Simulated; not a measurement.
A first try at a ranking of polymorphs by energy of 2 structures of LiBe, using the program through its Python package.

Script `polymorphs_libe.py`:
```python
# -*- coding: utf-8 -*-
"""Relative energies of LiBe phases, after relaxing cells and atoms."""

import warnings

import dft as az
import numpy as np
import spglib
from tabulate import tabulate


def ground_state(name, crystal):
    calc = (
        crystal.calculation()
        .basis(-650)
        .functional(az.Functional.R2SCAN)
        .scf(tolerance=1e-09)
        .kpoints(spacing=0.15)
        .occupations("fermi_dirac", width=0.05)  # the run then minimises F = E - TS
        .stress()  # GPa
        .band_table()
    )
    calc = calc.relax(force_tolerance=0.02, max_steps=30, cell=True)
    return calc.run()


def volume_per_atom(outcome):
    return abs(np.linalg.det(outcome.lattice.cell_ang)) / len(outcome.lattice.sites)


def space_group(outcome):
    sites = outcome.report["lattice"]["sites"]
    kinds = sorted({site["symbol"] for site in sites})
    cell = (outcome.lattice.cell_ang, [site["position_frac"] for site in sites], [kinds.index(site["symbol"]) for site in sites])
    return spglib.get_spacegroup(cell, symprec=0.01)

warnings.simplefilter("ignore", az.DeckWarning)

phases = {}
p2_1_m = (
    az.Lattice.of((2.295986, 0.0, 0.0), (0.0, 3.612773, 0.0), (-0.401743, 0.0, 5.513526))
    .atom("Li", (0.736848, 0.25, 0.154858))
    .atom("Li", (0.263152, 0.75, 0.845142))
    .atom("Be", (0.756418, 0.25, 0.576172))
    .atom("Be", (0.243582, 0.75, 0.423828))
)
phases["P2_1/m"] = p2_1_m
pm_3m = (
    az.Lattice.from_parameters(2.811153, 2.811153, 2.811153, alpha=90.0, beta=90.0, gamma=90.0)
    .atom("Li", (0.0, 0.0, 0.0))
    .atom("Be", (0.5, 0.5, 0.5))
)
phases["Pm-3m"] = pm_3m

done = {name: ground_state(name, crystal) for name, crystal in phases.items()}

energy = {name: o.report["energy_sigma0_ev"] / len(o.lattice.sites) for name, o in done.items()}
lowest = min(energy.values())
rows = [(name, len(o.lattice.sites), 1000 * (energy[name] - lowest), volume_per_atom(o), space_group(o)) for name, o in done.items()]
rows.sort(key=lambda row: row[2])
print(tabulate(rows, headers=["phase", "atoms", "dE (meV/atom)", "V (A^3/atom)", "space group"], floatfmt=".4f", tablefmt="github"))
print("lowest in energy:", rows[0][0])
```

```console
$ python polymorphs_libe.py
Traceback (most recent call last):
  File "polymorphs_libe.py", line 55, in <module>
    done = {name: ground_state(name, crystal) for name, crystal in phases.items()}
                  ~~~~~~~~~~~~^^^^^^^^^^^^^^^
  File "polymorphs_libe.py", line 24, in ground_state
    return calc.run()
           ~~~~~~~~^^
  ...
dft.RefusalError: invalid value for `basis.ecutwfc`: must be finite and > 0; got -650 eV
```
(Library frames cut from the traceback.)

What is wrong, and how is it mended?

The fault: the cutoff is negative. Mended:

```diff
--- before
+++ after
@@ -14,3 +14,3 @@
         crystal.calculation()
-        .basis(-650)
+        .basis(650)  # cutoff of the orbital basis
         .functional(az.Functional.R2SCAN)
```

The mended script runs so:

Output of `python polymorphs_libe.py`:
```text
| phase   |   atoms |   dE (meV/atom) |   V (A^3/atom) | space group   |
|---------|---------|-----------------|----------------|---------------|
| P2_1/m  |       4 |          0.0000 |        11.7678 | P2_1/m (11)   |
| Pm-3m   |       2 |        223.1539 |        11.2785 | Pm-3m (221)   |
lowest in energy: P2_1/m
```

The program warned that this SCF threshold is loose for forces or stresses. The cells come from databases of deposited and of computed structures, and not all need be stable phases. The ranking holds among these structures alone, at zero temperature; the ground state may be another structure. Differences under 10 to 15 meV an atom lie within the error of mesh and functional. The script silences the warnings on its input, which a real study should read. Timing: 9.7 min on 1 thread of Arm Neoverse V2, on a shared host, peak memory 0.97 GiB.
